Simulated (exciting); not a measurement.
# TePd (P6_3/mmc) in exciting: a series of runs

The runs below take TePd through band structure, electric field gradients, real-space fields, with PBEsol+D2, OLYP, RGE2+TS.

All numbers are computed with exciting sodium; they aren't measurements. Logs are shortened: lines on timing, memory, paths and dates and some standing lists are left out, and cuts for length are marked.

### 1 The crystal as given

The structure is hexagonal, space group P6_3/mmc (No. 194). The conventional cell has a = 4.152 Å, b = 4.152 Å, c = 5.672 Å, α = 90.00°, β = 90.00°, γ = 120.00°. Around Te (site symmetry -6m2) lie 6 Pd at 2.79 Å. Pd (site symmetry -3m) is surrounded by 6 Te at 2.79 Å and 2 Pd at 2.84 Å.

### 2 Band structure, PBEsol+D2 (volume scaled by 1.25)

Input file run_exciting.py:

```python
import subprocess
import xml.etree.ElementTree as ET
from ase.io import read
from ase.units import Bohr

atoms = read("TePd.cif")
import spglib
from ase import Atoms
cell, positions, numbers = spglib.find_primitive((atoms.cell[:], atoms.get_scaled_positions(), atoms.numbers), symprec=1e-5)
atoms = Atoms(numbers, cell=cell, scaled_positions=positions, pbc=True)
rmt = {'Te': 2.3, 'Pd': 2.3}  # bohr
tasks = """
<groundstate do="fromscratch" ngridk="7 7 5" rgkmax="8" gmaxvr="14" lmaxapw="10" lmaxmat="10" lmaxvr="8" xctype="GGA_PBE_SOL" stype="Methfessel-Paxton 1" swidth="0.00183747" nempty="22" ValenceRelativity="iora*" epsengy="1e-05" epspot="1e-05" maxscl="60" outputlevel="normal"/>
<properties>
  <bandstructure>
    <plot1d>
      <path steps="80">
        <point coord="0 0 0" label="G"/>
        <point coord="0.5 0 0" label="M"/>
        <point coord="0.3333333333 0.3333333333 0" label="K"/>
        <point coord="0 0 0" label="G"/>
        <point coord="0 0 0.5" label="A"/>
        <point coord="0.5 0 0.5" label="L"/>
        <point coord="0.3333333333 0.3333333333 0.5" label="H"/>
        <point coord="0 0 0.5" label="A" breakafter="true"/>
        <point coord="0.5 0 0.5" label="L"/>
        <point coord="0.5 0 0" label="M" breakafter="true"/>
        <point coord="0.3333333333 0.3333333333 0" label="K"/>
        <point coord="0.3333333333 0.3333333333 0.5" label="H"/>
      </path>
    </plot1d>
  </bandstructure>
  <DFTD2/>
</properties>
"""

root = ET.Element("input")
ET.SubElement(root, "title").text = "TePd"
structure = ET.SubElement(root, "structure", speciespath="./", tshift="false")
crystal = ET.SubElement(structure, "crystal", scale="1.0")
for vector in atoms.cell / Bohr:
    ET.SubElement(crystal, "basevect").text = " ".join(f"{x:.12f}" for x in vector)
symbols = atoms.get_chemical_symbols()
for element in dict.fromkeys(symbols):
    species = ET.SubElement(structure, "species", speciesfile=element + ".xml", rmt=str(rmt[element]))
    for symbol, position in zip(symbols, atoms.get_scaled_positions(wrap=False)):
        if symbol == element:
            ET.SubElement(species, "atom", coord=" ".join(f"{x:.12f}" for x in position))
root.extend(ET.fromstring("<tasks>" + tasks + "</tasks>"))
ET.indent(root)
ET.ElementTree(root).write("input.xml")
subprocess.run(["exciting_smp"], check=True)
```

Input file TePd.cif:

```cif
data_TePd
_cell_length_a 4.47271414
_cell_length_b 4.47271414
_cell_length_c 6.10986906
_cell_angle_alpha 90.00000000
_cell_angle_beta 90.00000000
_cell_angle_gamma 120.00000000
_space_group_name_H-M_alt 'P6_3/mmc'
_space_group_name_Hall '-P 6c 2c'
_space_group_IT_number 194
loop_
_space_group_symop_operation_xyz
'x,y,z'
'-x,-y,-z'
'x-y,x,z+1/2'
'-x+y,-x,-z+1/2'
'-y,x-y,z'
'y,-x+y,-z'
'-x,-y,z+1/2'
'x,y,-z+1/2'
'-x+y,-x,z'
'x-y,x,-z'
'y,-x+y,z+1/2'
'-y,x-y,-z+1/2'
'-y,-x,-z+1/2'
'y,x,z+1/2'
'-x,-x+y,-z'
'x,x-y,z'
'-x+y,y,-z+1/2'
'x-y,-y,z+1/2'
'y,x,-z'
'-y,-x,z'
'x,x-y,-z+1/2'
'-x,-x+y,z+1/2'
'x-y,-y,-z'
'-x+y,y,z'
loop_
_atom_site_label
_atom_site_type_symbol
_atom_site_symmetry_multiplicity
_atom_site_Wyckoff_symbol
_atom_site_fract_x
_atom_site_fract_y
_atom_site_fract_z
_atom_site_occupancy
Te1 Te 2 c 0.6666666667 0.3333333333 0.7500000000 1
Pd1 Pd 2 a 0.0000000000 0.0000000000 0.5000000000 1
```

Potentials or basis: all-electron LAPW+lo, shipped species files, valence relativity iora*.

Command:

```sh
$ OMP_NUM_THREADS=1 python run_exciting.py
```

The log of the run:

```text
================================================================================
EXCITING SODIUM started
All units are atomic (Hartree, Bohr, etc.)
================================================================================

********************************************************************************
* Ground-state run starting from atomic densities                              *
********************************************************************************

++++++++++++++++++++++++++++++++++++++++++++++++++++++++++++++++++++++++++++++++
+ Starting initialization                                                      +
++++++++++++++++++++++++++++++++++++++++++++++++++++++++++++++++++++++++++++++++

 Lattice vectors (cartesian) :
      8.4522047638      0.0000000000      0.0000000000
     -4.2261023819      7.3198240434      0.0000000000
      0.0000000000      0.0000000000     11.5459791881

 Reciprocal lattice vectors (cartesian) :
      0.7433782643      0.4291896410     -0.0000000000
      0.0000000000      0.8583792821      0.0000000000
      0.0000000000     -0.0000000000      0.5441881719

 Unit cell volume                           :     714.3341643426
 Brillouin zone volume                      :       0.3472467450

 Species :    1 (Te)
     parameters loaded from                 :    Te.xml
     name                                   :    tellurium
     nuclear charge                         :     -52.00000000
     electronic charge                      :      52.00000000
     atomic mass                            :  232600.57070000
     muffin-tin radius                      :       2.30000000
     # of radial points in muffin-tin       :     400

     atomic positions (lattice) :
       1 :   0.66666667  0.33333333  0.75000000
       2 :   0.33333333  0.66666667  0.25000000

 Species :    2 (Pd)
     parameters loaded from                 :    Pd.xml
     name                                   :    palladium
     nuclear charge                         :     -46.00000000
     electronic charge                      :      46.00000000
     atomic mass                            :  193991.79260000
     muffin-tin radius                      :       2.30000000
     # of radial points in muffin-tin       :     350

     atomic positions (lattice) :
       1 :   0.00000000  0.00000000  0.50000000
       2 :   0.00000000  0.00000000  0.00000000

 Total number of atoms per unit cell        :       4

 Spin treatment                             :    spin-unpolarised

 Number of Bravais lattice symmetries       :      24
 Number of crystal symmetries               :      12

 k-point grid                               :       7    7    5
 Total number of k-points                   :      32
 k-point set is reduced with crystal symmetries

 R^MT_min * |G+k|_max (rgkmax)              :       8.00000000
 Species with R^MT_min                      :       1 (Te)
 Maximum |G+k| for APW functions            :       3.47826087
 Maximum |G| for potential and density      :      14.00000000

 G-vector grid sizes                        :      40    40    54
 Total number of G-vectors                  :   33081

 Maximum angular momentum used for
     APW functions                          :      10
     computing H and O matrix elements      :      10
     potential and density                  :       8
     inner part of muffin-tin               :       2

 Total nuclear charge                       :    -196.00000000
 Total electronic charge                    :     196.00000000
 Total core charge                          :     128.00000000
 Total valence charge                       :      68.00000000

 Number of empty states                     :      22
 Total number of valence states             :      57

 Maximum Hamiltonian size                   :     571
 Maximum number of plane-waves              :     517
 Total number of local-orbitals             :      54

 Exchange-correlation type                  :      22
     PBEsol, Phys. Rev. Lett. 100, 136406 (2008)
     Generalised gradient approximation (GGA)

 Smearing scheme                            :    Methfessel-Paxton order 1, Phys. Rev. B 40, 3616 (1989)
 Smearing width                             :       0.00183747

 Using multisecant Broyden potential mixing

++++++++++++++++++++++++++++++++++++++++++++++++++++++++++++++++++++++++++++++++
+ Ending initialization                                                        +
++++++++++++++++++++++++++++++++++++++++++++++++++++++++++++++++++++++++++++++++

********************************************************************************
* Groundstate module started                                                   *
********************************************************************************
 Output level for this task is set to normal

++++++++++++++++++++++++++++++++++++++++++++++++++++++++++++++++++++++++++++++++
+ Self-consistent loop started                                                 +
++++++++++++++++++++++++++++++++++++++++++++++++++++++++++++++++++++++++++++++++
 Density and potential initialised from atomic data

++++++++++++++++++++++++++++++++++++++++++++++++++++++++++++++++++++++++++++++++
+ SCF iteration number :    1                                                  +
++++++++++++++++++++++++++++++++++++++++++++++++++++++++++++++++++++++++++++++++
 Total energy                               :    -23622.65365763
 _______________________________________________________________
 Fermi energy                               :         0.25816029
 Kinetic energy                             :     24936.88945714
 Coulomb energy                             :    -47931.38782080
 Exchange energy                            :      -616.27885352
 Correlation energy                         :       -11.87644045

 DOS at Fermi energy (states/Ha/cell)       :       141.53448135

 Electron charges :
     core                                   :       128.00000000
     core leakage                           :         0.00428353
     valence                                :        68.00000000
     interstitial                           :        11.20481582
     charge in muffin-tin spheres :
                  atom     1    Te          :        49.16691974
                  atom     2    Te          :        49.16691974
                  atom     3    Pd          :        43.23067256
                  atom     4    Pd          :        43.23067214
     total charge in muffin-tins            :       184.79518418
     total charge                           :       196.00000000
[... 584 lines left out ...]
 Electron charges :
     core                                   :       128.00000000
     core leakage                           :         0.00421051
     valence                                :        68.00000000
     interstitial                           :         9.95778364
     charge in muffin-tin spheres :
                  atom     1    Te          :        48.86558315
                  atom     2    Te          :        48.86558315
                  atom     3    Pd          :        44.15552381
                  atom     4    Pd          :        44.15552625
     total charge in muffin-tins            :       186.04221636
     total charge                           :       196.00000000

 RMS change in effective potential (target) :  0.597170E-09  ( 0.100000E-04)
 Absolute change in total energy   (target) :  0.441014E-06  ( 0.100000E-04)
 Charge distance                   (target) :  0.236247E-09  ( 0.100000E-04)

++++++++++++++++++++++++++++++++++++++++++++++++++++++++++++++++++++++++++++++++
| Convergency criteria checked for the last 2 iterations                       +
| Convergence targets achieved. Performing final SCF iteration                 +
++++++++++++++++++++++++++++++++++++++++++++++++++++++++++++++++++++++++++++++++
 Total energy                               :    -23677.27330889
 _______________________________________________________________
 Fermi energy                               :         0.20045690
 Kinetic energy                             :     24902.08806922
 Coulomb energy                             :    -47949.61361392
 Exchange energy                            :      -617.85147287
 Correlation energy                         :       -11.89629132

 DOS at Fermi energy (states/Ha/cell)       :        86.65920855

 Electron charges :
     core                                   :       128.00000000
     core leakage                           :         0.00421051
     valence                                :        68.00000000
     interstitial                           :         9.95778363
     charge in muffin-tin spheres :
                  atom     1    Te          :        48.86558315
                  atom     2    Te          :        48.86558315
                  atom     3    Pd          :        44.15552381
                  atom     4    Pd          :        44.15552626
     total charge in muffin-tins            :       186.04221637
     total charge                           :       196.00000000

++++++++++++++++++++++++++++++++++++++++++++++++++++++++++++++++++++++++++++++++
+ Self-consistent loop stopped                                                 +
++++++++++++++++++++++++++++++++++++++++++++++++++++++++++++++++++++++++++++++++
 STATE.OUT is written

********************************************************************************
* Groundstate module stopped                                                   *
********************************************************************************

--------------------------------------------------------------------------------
- CAUTION! Warnings have been written in file WARNING.OUT !                    -
--------------------------------------------------------------------------------
================================================================================
| EXCITING SODIUM stopped                                                      =
================================================================================
```

Wall time 8.1 min (1 thread of Arm Neoverse V2, shared host); peak memory 0.23 GiB.

Results:

```yaml
Band_gap_on_the_k_mesh: none (metal or under the smearing width)
All_electrons_inside_the_program's_atomic_spheres: Te 48.87; Pd 44.16 (radii Te 2.3, Pd 2.3 bohr)
Dispersion_energy_per_atom: -0.373 eV
```

Levels at the corners of the path, in eV from the Fermi level:
```
point  band 31  band 32  band 33  band 34  band 35  band 36  band 37  band 38
    Γ    -0.88    -0.88    -0.27     0.27     1.25     1.25     1.86     2.67
    M    -1.68    -1.57    -1.55    -1.49     0.60     1.55     3.72     3.88
    K    -1.62    -1.54    -0.76    -0.76    -0.49    -0.49     2.71     5.04
    Γ    -0.88    -0.88    -0.27     0.27     1.25     1.25     1.86     2.67
    A    -1.56    -1.56     0.56     0.56     0.56     0.56     3.70     3.70
    L    -1.87    -1.87    -0.27    -0.27     0.15     0.15     3.03     3.03
    H    -1.79    -1.79    -1.42    -1.42     1.46     1.46     4.64     4.64
    A    -1.56    -1.56     0.56     0.56     0.56     0.56     3.70     3.70
    L    -1.87    -1.87    -0.27    -0.27     0.15     0.15     3.03     3.03
    M    -1.68    -1.57    -1.55    -1.49     0.60     1.55     3.72     3.88
    K    -1.62    -1.54    -0.76    -0.76    -0.49    -0.49     2.71     5.04
    H    -1.79    -1.79    -1.42    -1.42     1.46     1.46     4.64     4.64
```

Caveat: the dispersion energy is computed afterwards and isn't part of the total energy; spin-orbit coupling is left out, which moves the levels of the heavy elements.

[end of part 1 of 2]
